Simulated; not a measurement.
Wanted: the native input for a run.

- Task: relaxation of cell and atoms
- Functional: revPBE
- Dispersion: D3(BJ)
- Potentials or basis: built-in PAW
- Cutoff: 420 eV (not typed: the program's choice for these potentials)
- k mesh: 9 × 9 × 9
- Occupations: fermi-dirac, width 0.05 eV
- Spin: no spin polarisation

Crystal: YN.

```
CELL_PARAMETERS angstrom
0.00000 2.43850 2.43850
2.43850 0.00000 2.43850
2.43850 2.43850 0.00000
ATOMIC_POSITIONS crystal
Y 0.00000 0.00000 0.00000
N 0.50000 0.50000 0.50000
```

One way to write it, as run:

input.yaml

```yaml
crystal:
  lattice:
    - [0.0, 2.4385, 2.4385]
    - [2.4385, 0.0, 2.4385]
    - [2.4385, 2.4385, 0.0]
  atoms:
    - { symbol: "Y", position: [0.0, 0.0, 0.0] }
    - { symbol: "N", position: [0.5, 0.5, 0.5] }
hamiltonian:
  xc: revpbe
  pseudopotentials: { kind: paw }
  dispersion: d3bj
kpoints:
  mp_grid: { grid: [9, 9, 9] }
scf:
  occupations: { method: fermi_dirac, width: 0.05 }
output:
  forces: true
  stress: true
  eigenvalues: true
  write_density: true
  write_potential: true
  elf: true
  volumetric_format: npy
relax:
  f_tol: 0.01
  max_steps: 40
  cell: { stress_tol: 0.05 }
```

Potentials or basis: built-in PAW.

The run is started by

```bash
$ dft run input.yaml --threads 2 --pin off --max-ram 5632MiB --backend cpu --events-out ev --progress --plain --runs-dir out
```

Results of the run:

The relaxed volume is 14.35 Å³/atom, the relaxed cell is a = 3.437 Å, b = 3.437 Å, c = 3.437 Å, α = 60.00°, β = 60.00°, γ = 60.00° and the space group after relaxing (to 0.05 Å) is Fm-3m (No. 225). The energy gained by relaxing is 0.8 meV/atom, the ionic steps are 5 and the pressure after relaxing is 0.0 GPa. The band gap on the k mesh is 0.26 eV, indirect (least direct gap 0.65 eV).

Caveat: odd divisions of the mesh miss points on the zone boundary, where band edges often lie, so the gap on the mesh can be too wide; the plane-wave basis is chosen anew once the cell has moved, so the energies of steps on either side of that aren't comparable; the PAW data sets come from PBE, with cores solved anew for the run's functional, which leaves a small shift of forces and pressure.

It took 4.2 s on 2 threads of Intel(R) Xeon(R) Platinum 8259CL CPU @ 2.50GHz (Skylake/Cascade Lake), with other jobs on the host, peak memory 0.34 GiB.
